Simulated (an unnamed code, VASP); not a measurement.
# Al2O3 in VASP and in the unnamed code

Contents of INCAR:

```
PREC     = Accurate       # precision mode
ENCUT    = 520            # plane-wave cutoff, eV
EDIFF    = 1E-7           # SCF threshold, eV
ISMEAR   = -1             # smearing method
SIGMA    = 0.05           # smearing width, eV
LREAL    = F              # projectors in reciprocal space
LASPH    = T              # aspherical terms in the spheres
NELM     = 100            # most SCF steps
ALGO     = Normal         # electronic algorithm
ISIF     = 2              # what is computed and relaxed
LWAVE    = F              # write WAVECAR
LCHARG   = F              # write CHGCAR
GGA      = PE             # functional
NBANDS   = 20             # bands
```

KPOINTS

```
regular mesh
0
Gamma
  10 10 10
```

Contents of POSCAR:

```
Al2O3
1.0
    1.5008432480      0.8665122532      5.7667137800
   -1.5008432480      0.8665122532      5.7667137800
    0.0000000000     -1.7330245065      5.7667137800
Al O
2 3
Direct
    0.3099700000      0.2992630000      0.3050000000
    0.8128420000      0.7946490000      0.8141980000
    0.1867180000      0.1954700000      0.1919340000
    0.4246110000      0.4154350000      0.4180510000
    0.9697940000      0.9608310000      0.9872860000
```

File input.yaml:

```yaml
crystal:
  lattice:
    - [1.500843248, 0.8665122532, 5.76671378]
    - [-1.500843248, 0.8665122532, 5.76671378]
    - [0.0, -1.7330245065, 5.76671378]
  atoms:
    - { symbol: Al, position: [0.30997, 0.299263, 0.305] }
    - { symbol: Al, position: [0.812842, 0.794649, 0.814198] }
    - { symbol: O, position: [0.186718, 0.19547, 0.191934] }
    - { symbol: O, position: [0.424611, 0.415435, 0.418051] }
    - { symbol: O, position: [0.969794, 0.960831, 0.987286] }
hamiltonian:
  xc: pbe
  pseudopotentials: { kind: paw }
kpoints:
  mp_grid: { grid: [10, 10, 10] }
scf:
  occupations: { method: fermi_dirac, width: 0.05 }
output:
  forces: true
  stress: true
  eigenvalues: true
```

Change from the starting cell: atoms moved at random, drawn with an rms of 0.05 Å.

Alike in both runs: task single point; functional PBE; k mesh 10 × 10 × 10; occupations fermi-dirac, width 0.05 eV; no spin polarisation.

|  | VASP | unnamed code |
| --- | --- | --- |
| version | VASP 6.6.1 | unnamed code |
| potentials or method | VASP PAW PBE potentials, release 64 (Al, O) | unnamed-code PAW |
| plane-wave cutoff (eV) | 520 | 420 |
| valence electrons in the cell | 24 | 24 |

The unnamed code gave:

- gap on the k mesh at the Fermi level (eV): 4.24
- least direct gap on the mesh (eV): 4.24
- pressure (GPa): 8.6
- largest component of the traceless stress (GPa): 4.61
- rms of the force components (eV/Å): 0.565

Estimate VASP's values.

gap on the k mesh at the Fermi level (eV): 4.24; least direct gap on the mesh (eV): 4.24; pressure (GPa): 8.6; largest component of the traceless stress (GPa): 4.71; rms of the force components (eV/Å): 0.570.

Atom by atom the forces differ by 0.006 eV/Å (rms over components). With one functional, cell and mesh, what is left measures potentials, basis and numerics.

Caveats: the pressure holds a Pulay correction of +0.8 GPa for the finite cutoff (unnamed code). A k mesh can miss the band edges.

Cost of the runs:

- unnamed code: 12 s of wall time on 2 threads of an Intel Xeon at 2.7 GHz, started by `dft run input.yaml --threads 2 --pin off --max-ram 5120MiB --backend cpu --events-out ev --progress --plain --runs-dir out`.

Each run was timed once on a host shared with other jobs, which can slow it. A run may also have computed things that aren't shown. The unnamed code was a development build.
